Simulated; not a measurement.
Crystal: Sr2CuO3.

```
CELL_PARAMETERS angstrom
-1.74250 1.95600 6.34400
1.74250 -1.95600 6.34400
1.74250 1.95600 -6.34400
ATOMIC_POSITIONS crystal
Sr 0.85240 0.35240 0.50000
Sr 0.14760 0.64760 0.50000
Cu 0.50000 0.00000 0.50000
O 0.00000 0.00000 0.00000
O 0.65400 0.15400 0.50000
O 0.34600 0.84600 0.50000
```

Base run:

| Property | Result |
| --- | --- |
| Program | unnamed code |
| Functional | PBEsol |
| Potentials or basis | built-in PAW |
| Cutoff | 420 eV (not typed: the program's choice for these potentials) |
| k mesh | 10 × 10 × 10 |
| Occupations | fermi-dirac, width 0.05 eV |
| Spin | no spin polarisation |

Its results: band gap on the k mesh none (metal or under the smearing width); pressure -2.1 GPa; largest force 0.165 eV/Å.

Q: The run is repeated on the same cell with these changes: hubbard terms from none to Cu d U = 3 eV; hubbard projectors from none to ortho-atomic (the default). What comes out?

A: Band gap on the k mesh none (metal or under the smearing width); pressure -1.6 GPa; largest force 0.188 eV/Å.

Caveats: an odd number of electrons without spin polarisation forces a metal; a magnetic or distorted state may lie lower; the run has no spin polarisation; the PAW data sets come from PBE, with cores solved anew for the run's functional, which leaves a small shift of forces and pressure; semilocal functionals often make such compounds metallic where correlation or magnetic order opens a gap, which also shifts bond lengths (some runs); U without spin polarisation on a metal has little footing (some runs).

Cost: of two timed runs behind this (inputs of 6 atoms), the shorter needed 64 s of wall time and the longer 72 s, on 2 threads of Arm Neoverse V2. Launch command: `dft run input.yaml --threads 2 --pin off --max-ram 5632MiB --backend cpu --events-out ev --progress --plain --runs-dir out`. The hosts were shared, so the times are rough. The program was a development build.
